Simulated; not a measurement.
Input deck for the program, then the block of the output on the nuclei.

The start is a structure deposited in the COD.

```yaml
crystal:
  lattice:
    - [-2.7555, 2.7555, 3.898]
    - [2.7555, -2.7555, 3.898]
    - [2.7555, 2.7555, -3.898]
  atoms:
    - { symbol: Sr, position: [0.75, 0.25, 0.5] }
    - { symbol: Sr, position: [0.25, 0.75, 0.5] }
    - { symbol: Ti, position: [0.0, 0.0, 0.0] }
    - { symbol: Ti, position: [0.5, 0.5, 0.0] }
    - { symbol: O, position: [0.25, 0.25, 0.0] }
    - { symbol: O, position: [0.75, 0.75, 0.0] }
    - { symbol: O, position: [0.7451, 0.2451, 0.9902] }
    - { symbol: O, position: [0.2451, 0.2549, 0.5] }
    - { symbol: O, position: [0.2549, 0.7549, 0.0098] }
    - { symbol: O, position: [0.7549, 0.7451, 0.5] }
kpoints:
  mp_grid: { grid: [8, 8, 8] }
scf:
  occupations: { method: fermi_dirac, width: 0.02 }
hamiltonian:
  xc: pbe
  pseudopotentials: { kind: paw }
output:
  forces: true
  stress: true
  populations: true
  efg:
    quadrupole_moments_barn: { Sr: 0.305, Ti: 0.247, O: -0.02558 }
    contact_densities: true
relax:
  f_tol: 0.02
  max_steps: 60
```

```sh
dft run input.yaml --threads 4 --pin off --max-ram 8192MiB --backend cpu --events-out ev --progress --plain --runs-dir out
```

The run relaxes the ions first, and the block belongs to the relaxed positions.

Of the output, the block on the nuclei alone is shown; the set-up, the SCF iterations, energies, forces and stress are cut.

```
--- PAW observables at the nuclei: V_zz in 10²¹ V/m², potentials from the cell's mean, atoms counted from 1 ---
  atom   1  Sr V_zz =    -1.430653   η = 0.0000   by run symmetry: allowed   C_q = -10.5509 MHz
            electrostatic potential = -5512.724325 V   contact ρ = 401062.379403 e/Å³
  atom   2  Sr V_zz =    -1.430653   η = 0.0000   by run symmetry: allowed   C_q = -10.5509 MHz
            electrostatic potential = -5512.724325 V   contact ρ = 401062.379403 e/Å³
  atom   3  Ti V_zz =    -0.310806   η = 0.0000   by run symmetry: allowed   C_q = -1.8563 MHz
            electrostatic potential = -2529.264626 V   contact ρ = 56792.477301 e/Å³
  atom   4  Ti V_zz =    -0.310806   η = 0.0000   by run symmetry: allowed   C_q = -1.8563 MHz
            electrostatic potential = -2529.264626 V   contact ρ = 56792.477301 e/Å³
  atom   5  O  V_zz =    +1.213576   η = 0.0000   by run symmetry: allowed   C_q = -0.7506 MHz
            electrostatic potential = -626.747227 V   contact ρ = 2157.099007 e/Å³
  atom   6  O  V_zz =    +1.213576   η = 0.0000   by run symmetry: allowed   C_q = -0.7506 MHz
            electrostatic potential = -626.747227 V   contact ρ = 2157.099007 e/Å³
  atom   7  O  V_zz =    +1.445753   η = 0.0298   by run symmetry: allowed   C_q = -0.8942 MHz
            electrostatic potential = -626.776240 V   contact ρ = 2157.081711 e/Å³
  atom   8  O  V_zz =    +1.445753   η = 0.0298   by run symmetry: allowed   C_q = -0.8942 MHz
            electrostatic potential = -626.776240 V   contact ρ = 2157.081711 e/Å³
  atom   9  O  V_zz =    +1.445753   η = 0.0298   by run symmetry: allowed   C_q = -0.8942 MHz
            electrostatic potential = -626.776240 V   contact ρ = 2157.081711 e/Å³
  atom  10  O  V_zz =    +1.445753   η = 0.0298   by run symmetry: allowed   C_q = -0.8942 MHz
            electrostatic potential = -626.776240 V   contact ρ = 2157.081711 e/Å³
```

The relaxation (7 steps) took 11 s of wall time (38 s of CPU time) and 0.74 GiB at its peak, on 4 threads of AMD EPYC 9R45 (Zen 5) (x86_64; 16 cores open to the job, memory cap 8.0 GiB, no GPU), a shared host with a load of 0.3 a core.

At this cell the PBE pressure is 5 GPa, so with PBE the cell would grow if it were relaxed. Without spin–orbit coupling (the program notes it for Sr) the gradients can shift by some per cent, and by up to a factor of two, as the program warns.
